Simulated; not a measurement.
Thorium, fcc: convergence with the plane-wave cutoff

Computed with an electronic-structure code, r²SCAN, scalar-relativistic PAW, on the cell held at the measured volume (a = 5.084 Å; spin not included). Errors count from a run at 500 eV on a Γ-centred 18×18×18 mesh with Fermi-Dirac smearing of 0.1 eV, extrapolated to zero width. Fixed here: mesh 11×11×11, Fermi-Dirac width 0.1 eV. The pressure holds a Pulay correction and is unreliable far below the recommended cutoff. The SCF starts from atomic densities corrected by a trained network.

```json
{"cutoff (eV)": "150", "E(σ→0) error (meV/atom)": "5357.2", "P (GPa)": "6.00", "SCF iterations": "6"}
{"cutoff (eV)": "200", "E(σ→0) error (meV/atom)": "1915.0", "P (GPa)": "1.47", "SCF iterations": "6"}
{"cutoff (eV)": "250", "E(σ→0) error (meV/atom)": "474.5", "P (GPa)": "-1.36", "SCF iterations": "6"}
{"cutoff (eV)": "300", "E(σ→0) error (meV/atom)": "87.3", "P (GPa)": "-1.29", "SCF iterations": "6"}
{"cutoff (eV)": "350", "E(σ→0) error (meV/atom)": "15.9", "P (GPa)": "-1.28", "SCF iterations": "6"}
{"cutoff (eV)": "420", "E(σ→0) error (meV/atom)": "9.1", "P (GPa)": "-1.30", "SCF iterations": "6"}
{"cutoff (eV)": "500", "E(σ→0) error (meV/atom)": "6.7", "P (GPa)": "-1.29", "SCF iterations": "6"}
{"cutoff (eV)": "600", "E(σ→0) error (meV/atom)": "5.3", "P (GPa)": "-1.30", "SCF iterations": "6"}
{"cutoff (eV)": "800", "E(σ→0) error (meV/atom)": "5.0", "P (GPa)": "-1.30", "SCF iterations": "6"}
```

Within 5 meV/atom of the last row: from 420 eV on.

Run times: 10 timed runs behind this needed 0.53 to 4.1 s of wall time each (median 1.1 s), on 2 threads of Arm Neoverse V2. Launch command: `dft run input.yaml --threads 2 --pin off --max-ram 5120MiB --backend cpu --events-out ev --progress --plain --runs-dir out`. The hosts were shared, so the times are rough. The program was a development build.
